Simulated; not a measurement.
SnTe: the effect of functional

The system is SnTe.

```
Te Sn
1.0
     3.85193    0.00000    0.00000
     0.00000    3.85193    0.00000
     0.00000    0.00000    3.85193
Te Sn
1 1
Direct
  0.50000 0.50000 0.50000
  0.00000 0.00000 0.00000
```

Measurements of this composition are mostly on another form, of space group No. 225.

The cell isn't the ideal one: volume scaled by 0.96.

Alike in all runs:

| Property | Result |
| --- | --- |
| Program | unnamed code |
| Task | single point |
| Potentials or basis | all-electron LAPW, scalar-relativistic |
| Cutoff | 158 eV (chosen from the basis error) |
| Basis error allowed | 0.001 eV/atom |
| k mesh | 7 × 7 × 7 |
| Occupations | fermi-dirac, width 0.05 eV |
| Spin | no spin polarisation |

One run gave: pressure 0.2 GPa. Which functional did it use?
A. LDA
B. r2SCAN
C. PBEsol

B.

```tsv
functional	pressure (GPa)
LDA	-3.5
PBEsol	-2.5
r2SCAN	0.2
```

Wall times with 2 atoms in the input: PBEsol single point, 3.2 s; LDA single point, 5 s; r2SCAN single point, 5.5 s. They ran on one thread of Intel Xeon 6975P-C (Granite Rapids). This isn't a like-for-like benchmark. The hosts were shared, and the program was a development build.
